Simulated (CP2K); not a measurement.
# Cu2O (Cuprite) (Pn-3m) in CP2K: a series of runs, part 2 of 2

CP2K 2026.2. The steps go on from the part before.

**4. Relaxation of cell and atoms, PBE+D3(BJ)**

cu2o_vcrelax.inp

```
&GLOBAL
  PROJECT cu2o_vcrelax
  RUN_TYPE CELL_OPT
  PRINT_LEVEL LOW
&END GLOBAL
&FORCE_EVAL
  METHOD QS
  STRESS_TENSOR ANALYTICAL
  &DFT
    BASIS_SET_FILE_NAME BASIS_MOLOPT_UZH
    POTENTIAL_FILE_NAME POTENTIAL_UZH
    &MGRID
      CUTOFF 600
      REL_CUTOFF 60
      NGRIDS 4
    &END MGRID
    &QS
      METHOD GPW
      EPS_DEFAULT 1.0E-10
      EXTRAPOLATION USE_PREV_P
    &END QS
    &KPOINTS
      SCHEME MONKHORST-PACK 6 6 6
      GAMMA_CENTERED T
    &END KPOINTS
    &SCF
      SCF_GUESS ATOMIC
      EPS_SCF 1.0E-6
      MAX_SCF 100
      ADDED_MOS 30
      CHOLESKY OFF
      EPS_EIGVAL 1.0E-7
      &DIAGONALIZATION ON
        ALGORITHM STANDARD
      &END DIAGONALIZATION
      &MIXING ON
        METHOD BROYDEN_MIXING
        ALPHA 0.4
        BETA 1.5
        NBUFFER 8
      &END MIXING
      &SMEAR ON
        METHOD FERMI_DIRAC
        ELECTRONIC_TEMPERATURE [K] 580.226
      &END SMEAR
    &END SCF
    &XC
      &XC_FUNCTIONAL PBE
      &END XC_FUNCTIONAL
      &VDW_POTENTIAL
        POTENTIAL_TYPE PAIR_POTENTIAL
        &PAIR_POTENTIAL
          TYPE DFTD3(BJ)
          REFERENCE_FUNCTIONAL PBE
          PARAMETER_FILE_NAME dftd3.dat
          R_CUTOFF 20
        &END PAIR_POTENTIAL
      &END VDW_POTENTIAL
    &END XC
    &PRINT
      &KPOINTS ON
      &END KPOINTS
      &MULLIKEN ON
        &EACH
          CELL_OPT 0
        &END EACH
        ADD_LAST NUMERIC
      &END MULLIKEN
      &MO ON
        ENERGIES T
        OCCUPATION_NUMBERS T
        &EACH
          QS_SCF 0
          CELL_OPT 0
        &END EACH
        ADD_LAST NUMERIC
      &END MO
    &END PRINT
  &END DFT
  &SUBSYS
    &CELL
      A 4.2600000000 0.0000000000 0.0000000000
      B 0.0000000000 4.2600000000 0.0000000000
      C 0.0000000000 0.0000000000 4.2600000000
      PERIODIC XYZ
    &END CELL
    &COORD
      Cu  3.1950000000 1.0650000000 3.1950000000
      Cu  3.1950000000 3.1950000000 1.0650000000
      Cu  1.0650000000 3.1950000000 3.1950000000
      Cu  1.0650000000 1.0650000000 1.0650000000
      O   2.1300000000 2.1300000000 2.1300000000
      O   0.0000000000 0.0000000000 0.0000000000
    &END COORD
    &KIND Cu
      BASIS_SET TZVP-MOLOPT-PBE-GTH-q11
      POTENTIAL GTH-PBE-q11
    &END KIND
    &KIND O
      BASIS_SET TZVP-MOLOPT-PBE-GTH-q6
      POTENTIAL GTH-PBE-q6
    &END KIND
    &PRINT
      &ATOMIC_COORDINATES ON
      &END ATOMIC_COORDINATES
      &CELL ON
      &END CELL
    &END PRINT
  &END SUBSYS
  &PRINT
    &FORCES ON
    &END FORCES
    &STRESS_TENSOR ON
    &END STRESS_TENSOR
  &END PRINT
&END FORCE_EVAL
&MOTION
  &CELL_OPT
    OPTIMIZER BFGS
    MAX_ITER 40
    MAX_FORCE [eV*angstrom^-1] 0.02
    RMS_FORCE [eV*angstrom^-1] 0.02
    MAX_DR 1.0E-2
    RMS_DR 1.0E-2
    EXTERNAL_PRESSURE [bar] 0.0
    PRESSURE_TOLERANCE [bar] 200
    KEEP_SPACE_GROUP T
  &END CELL_OPT
  &PRINT
    &TRAJECTORY ON
    &END TRAJECTORY
    &CELL ON
    &END CELL
    &FORCES ON
    &END FORCES
    &STRESS ON
    &END STRESS
    &RESTART OFF
    &END RESTART
    &RESTART_HISTORY OFF
    &END RESTART_HISTORY
  &END PRINT
&END MOTION
```

Launch:

```console
OMP_NUM_THREADS=1 cp2k.psmp -i cu2o_vcrelax.inp -o cu2o_vcrelax.out
```

Results (log left out):

```yaml
Free_energy: -6074.8007 eV
Relaxed_volume: 13.01 Å³/atom
Relaxed_cell: a = 4.274 Å, b = 4.274 Å, c = 4.274 Å, α = 90.00°, β = 90.00°, γ = 90.00°
Space_group_after_relaxing_to_0.05_Å: Pn-3m (No. 224)
Energy_gained_by_relaxing: 0.5 meV/atom
Ionic_steps: 5
Pressure_after_relaxing: 0.0 GPa
Band_gap_on_the_k_mesh: 0.45 eV, direct
Mulliken_charges: Cu +0.36; O -0.72 e
```

Step by step:
```
step  energy change (eV)  largest force (eV/Å)  volume (Å³)
   1              0.0000                0.0048        77.31
   2             -0.0006                0.0024        77.39
   3             -0.0029                0.0148        78.06
   4             -0.0029                0.0142        78.07
   5             -0.0029                0.0142        78.07
```

Final structure:
```
CELL_PARAMETERS angstrom
4.27388 0.00000 0.00000
0.00000 4.27388 0.00000
0.00000 0.00000 4.27388
ATOMIC_POSITIONS crystal
Cu 0.75000 0.25000 0.75000
Cu 0.75000 0.75000 0.25000
Cu 0.25000 0.75000 0.75000
Cu 0.25000 0.25000 0.25000
O 0.50000 0.50000 0.50000
O 0.00000 0.00000 0.00000
```

Levels at points of the mesh, in eV from the valence-band top:
| k point | band 24 | band 25 | band 26 | band 27 | band 28 | band 29 | band 30 | band 31 | band 32 | band 33 |
| --- | --- | --- | --- | --- | --- | --- | --- | --- | --- | --- |
| (0.00, 0.00, 0.00) | -1.36 | -1.36 | 0.00 | 0.00 | 0.00 | 0.45 | 1.18 | 1.18 | 7.86 | 7.86 |
| (0.00, 0.00, 0.50) | -1.53 | -1.34 | -1.34 | -0.37 | -0.37 | 2.18 | 2.18 | 4.21 | 4.21 | 7.25 |
| (0.00, 0.50, 0.00) | -1.53 | -1.34 | -1.34 | -0.37 | -0.37 | 2.18 | 2.18 | 4.21 | 4.21 | 7.25 |
| (0.00, 0.50, 0.50) | -1.53 | -1.36 | -1.36 | -0.63 | -0.63 | 1.87 | 1.87 | 3.80 | 3.80 | 6.74 |
| (0.50, 0.00, 0.00) | -1.53 | -1.34 | -1.34 | -0.37 | -0.37 | 2.18 | 2.18 | 4.21 | 4.21 | 7.25 |
| (0.50, 0.00, 0.50) | -1.53 | -1.36 | -1.36 | -0.63 | -0.63 | 1.87 | 1.87 | 3.80 | 3.80 | 6.74 |
| (0.50, 0.50, 0.00) | -1.53 | -1.36 | -1.36 | -0.63 | -0.63 | 1.87 | 1.87 | 3.80 | 3.80 | 6.74 |
| (0.50, 0.50, 0.50) | -1.41 | -0.97 | -0.53 | -0.53 | -0.53 | 2.37 | 2.37 | 2.37 | 4.84 | 4.84 |

Caveat: Mulliken charges move with the basis; the basis of atomic orbitals isn't converged, which shifts pressures, moduli and gaps.

**5. Summary**

| task | level | cell | smearing | k points reduced by the point group | NGRIDS | EXTRAPOLATION | optimiser | most steps | gap on the mesh (eV) | pressure (GPa) |
| --- | --- | --- | --- | --- | --- | --- | --- | --- | --- | --- |
| single point | PBE | as given | gaussian 0.013 eV | yes | 5 | - | - | - | 0.47 | 5.1 |
| single point | PBE | as given | gaussian 0.014 eV | yes | 4 | - | - | - | 0.47 | 5.1 |
| relaxation of cell and atoms | PBE+D3(BJ) | relaxed | fermi-dirac 0.05 eV | - | 4 | USE_PREV_P | BFGS | 40 | 0.45 | 0.0 |

Alike in all rows: potentials or basis POTENTIAL_UZH Cu GTH-PBE-q11, O GTH-PBE-q6; TZVP-MOLOPT-PBE-GTH basis; no spin polarisation; k mesh 6 × 6 × 6.

Caveats: the basis of atomic orbitals isn't converged, which shifts pressures, moduli and gaps.

Total energies depend on the potentials used, so only differences within one code and one set of settings carry meaning.

**6. Against experiment**

Step 2. Against the measured gap of Cu2O, 2.17 eV (direct; quoted in “Importance of surface oxygen vacancies for ultrafast hot carrier relaxation and transport in Cu2O”, 2021, arxiv:2103.03167), the calculated 0.47 eV is off by -1.70 eV. So large a miss can be the level of theory's own, or it may mean another phase, state or a wrong row. The value is that of PBE in an atomic basis (POTENTIAL_UZH Cu GTH-PBE-q11, O GTH-PBE-q6; TZVP-MOLOPT-PBE-GTH basis), whose error adds to the functional's, on a finite k mesh, which can miss the band edges, without temperature or zero-point motion. Semilocal functionals fall short of measured gaps as a rule.

Step 3. A measured gap of Cu2O is 2.17 eV (direct; quoted in “Importance of surface oxygen vacancies for ultrafast hot carrier relaxation and transport in Cu2O”, 2021, arxiv:2103.03167); the calculated 0.47 eV misses it by -1.70 eV. So large a miss can be the level of theory's own, or it may mean another phase, state or a wrong row. The value is that of PBE in an atomic basis (POTENTIAL_UZH Cu GTH-PBE-q11, O GTH-PBE-q6; TZVP-MOLOPT-PBE-GTH basis), whose error adds to the functional's, on a finite k mesh, which can miss the band edges, without temperature or zero-point motion. Semilocal functionals fall short of measured gaps as a rule.
